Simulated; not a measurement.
## Na3VH6O7: field gradients at two levels of theory

Cell: a Materials Project structure (computed, not necessarily an observed phase) whose atoms were relaxed with PBE, the cell held.

Space group R3:H (No. 146); a = 8.5624, c = 7.8195 Å, γ = 120.00°.

| site | Wyckoff | site symmetry | x | y | z |
| --- | --- | --- | --- | --- | --- |
| Na | 9b | 1 | 0.2123 | 0.9829 | 0.4068 |
| V | 3a | 3. | 0.0000 | 0.0000 | 0.9977 |
| H5 | 9b | 1 | 0.1669 | 0.2031 | 0.7161 |
| H8 | 9b | 1 | 0.3220 | 0.3405 | 0.5966 |
| O11 | 3a | 3. | 0.0000 | 0.0000 | 0.2160 |
| O12 | 9b | 1 | 0.4225 | 0.8833 | 0.5816 |
| O15 | 9b | 1 | 0.2301 | 0.2094 | 0.6059 |

One atom of each set is listed; the run and its k-mesh use a cell of 17 atoms with edges of 5.59, 5.59, 5.59 Å.

First run. Level of theory: DFT, PBE, plane waves and PAW, scalar-relativistic, 420 eV cutoff, Γ-centred 5×5×5 k-points, Fermi–Dirac smearing 0.02 eV.

```csv
site,V_zz (10²¹ V/m²),η
Na,-0.79,0.22
V,-2.75,0.00
H5,2.75,0.12
H8,2.92,0.11
O11,1.41,0.00
O12,1.34,0.99
O15,-12.04,0.81
```

Second run. The same atoms and settings, except that the functional is r2SCAN and the cutoff is 500 eV.

Task: Given the first result, estimate the second.

Result: 

```csv
site,V_zz,η,change of V_zz
Na,-0.81,0.21,-0.02
V,-2.73,0.00,+0.02
H5,2.66,0.12,-0.09
H8,2.82,0.12,-0.10
O11,1.69,0.00,+0.28
O12,1.61,0.84,+0.27
O15,-12.45,0.80,-0.41
```

The largest change of V_zz is on O15, from -12.04 to -12.45. In per cent, |V_zz| changes by +2 on Na, -1 on V, -3 on H, +3 to +20 on O (all sites that start above 0.5). Where |V_zz| stays above 0.1, η moves most on O12, from 0.99 to 0.84.

The lattice is static: at room temperature water may turn and average the couplings of its hydrogen.
For the second run: The largest force is 0.5 eV/Å, so the atoms aren't at the calculated equilibrium and relaxing them would move these values.

Cost: of two timed runs behind this (inputs of 17 atoms), the shorter needed 80 s of wall time and the longer 2.7 min, on one thread of Intel Xeon Platinum 8259CL (Skylake/Cascade Lake). Launch command: `dft run input.yaml --threads 1 --pin off --max-ram 2560MiB --backend cpu --events-out ev --progress --plain --runs-dir out`. The hosts were shared with other jobs. The program was a development build.
